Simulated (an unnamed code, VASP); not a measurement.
One calculation of CuO2, two programs

```
CELL_PARAMETERS angstrom
2.42129 0.00000 0.00000
0.00000 6.44595 0.00000
0.00000 0.00000 7.06704
ATOMIC_POSITIONS crystal
Cu 0.00000 0.50000 0.00000
O 0.00000 0.50000 0.41243
O 0.00000 0.50000 0.58757
```

Alike in both runs: task single point; functional PBE; k mesh 9 × 4 × 4; occupations fermi-dirac, width 0.05 eV; no spin polarisation.

|  | VASP | unnamed code |
| --- | --- | --- |
| version | VASP 6.6.1 | unnamed code |
| potentials or method | VASP PAW PBE potentials, release 64 (Cu, O) | plane waves, PAW |
| plane-wave cutoff (eV) | 520 | 470 |
| valence electrons in the cell | 23 | 31 |

```csv
,VASP,unnamed code,unnamed code less VASP
gap on the k mesh at the Fermi level (eV),none,none,-
pressure (GPa),-0.5,-1.2,-0.72
largest component of the traceless stress (GPa),1.92,1.41,-0.512
```

A gap of «none» marks a metal or a gap that the smearing closes. The two sets of potentials don't hold the same shells in valence.

Caveats: the standard files for N, O and F lose accuracy on very short bonds; an odd number of electrons without spin polarisation forces a metal; a magnetic or distorted state may lie lower; the run has no spin polarisation; semilocal functionals often make such compounds metallic where correlation or magnetic order opens a gap, which also shifts bond lengths.

Cost of the runs:

|  | VASP | unnamed code |
| --- | --- | --- |
| wall time | not given | 5.8 s |
| run on | 1 core | 1 thread |
| processor | Intel Xeon 6975P-C (Granite Rapids) | AMD EPYC 7R43 (Zen 3) |
| launch command | `mpirun -np 1 vasp_std > vasp.out` | `dft run input.yaml --threads 1 --pin off --max-ram 3072MiB --backend cpu --events-out ev --progress --plain --runs-dir out` |

Each run was timed once on a shared host, so it is rough. A time includes anything else that the run computed. The unnamed code was a development build. These times show the scale of the cost.
